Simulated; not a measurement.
## A point defect in Si

These are results of DFT PBE, scalar-relativistic, plane waves, PAW, not measurements. (420 eV cutoff, 3×3×3 k-mesh, Gaussian smearing of 0.01 eV, collinear spin in charge 0 alone)

Host crystal, relaxed:

```yaml
crystal:
  lattice:
    - [0.00000, 2.73505, 2.73505]
    - [2.73505, 0.00000, 2.73505]
    - [2.73505, 2.73505, 0.00000]
  atoms:
    - { symbol: Si, position: [0.75000, 0.75000, 0.75000] }
    - { symbol: Si, position: [0.50000, 0.50000, 0.50000] }
```

Supercell of 32 atoms, rows in host cell vectors: -1 3 -1; 3 -1 -1; -1 -1 -1. Atoms relax at the host's cell from a start displaced at random by 0.06 Å near the defect, so other minima may exist. The cell is small, so energies carry finite-size errors of tenths of an eV. The host's Kohn–Sham gap is 0.61 eV. Atoms are taken from and returned to the elements' standard states. Charged cells are corrected for image charges with the computed static dielectric tensor (mean 13.0) and aligned with the host's potential at far atoms (alignment terms reach 0.38 eV; the program doubts the alignment in some charges, where it is up to 0.38 eV). No band-filling term is added, and the Fermi level counts from the host's valence band top.

Spin-orbit coupling is left out, which matters for the bands and energies of heavy elements. Starting moments were lost in some runs.

The defect is a foreign atom on a Si site at (0.750, 0.750, 0.750) of the host cell.

```json
{"charge": "0", "E_f at the valence band top (eV)": "2.01", "over the neutral state (eV)": "0.00", "moment (μB)": "0.00", "largest move (Å)": "0.19", "atoms near the site": "2 Si at 2.55 Å, 2 Si at 2.56 Å"}
{"charge": "-1", "E_f at the valence band top (eV)": "2.29", "over the neutral state (eV)": "0.28", "moment (μB)": "0.00", "largest move (Å)": "0.17", "atoms near the site": "4 Si at 2.54 Å"}
```

Among the charges computed the stable one is 0 at the valence band top, changing to -1 at 0.28 eV. In charge 0 the cell has partly filled bands: a level of the defect may be part filled, the carrier may sit in the host's bands, or levels may cross between the k points, so transitions that involve it are doubtful. Without the alignment that the program doubts, the level (0/-1) would lie at 0.66 eV, outside the gap, so these runs don't decide whether the defect changes charge there.

(1) Which element is it? Judge by the nearest distance in charge 0 and covalent radii.
A. Tl
B. B
C. P
D. Zr
E. K

Results:

(1) A. The nearest neighbour is Si at 2.55 Å, and the summed covalent radii with Si are 1.95 Å for B, 3.14 Å for K, 2.18 Å for P, 2.56 Å for Tl, 2.86 Å for Zr, so Tl fits best. Bonds can miss such sums by a tenth of an ångström or more.

Cost: 3 runs of about 38 core-minutes in all, on Intel Xeon Processor @ 2.70GHz (shared hosts).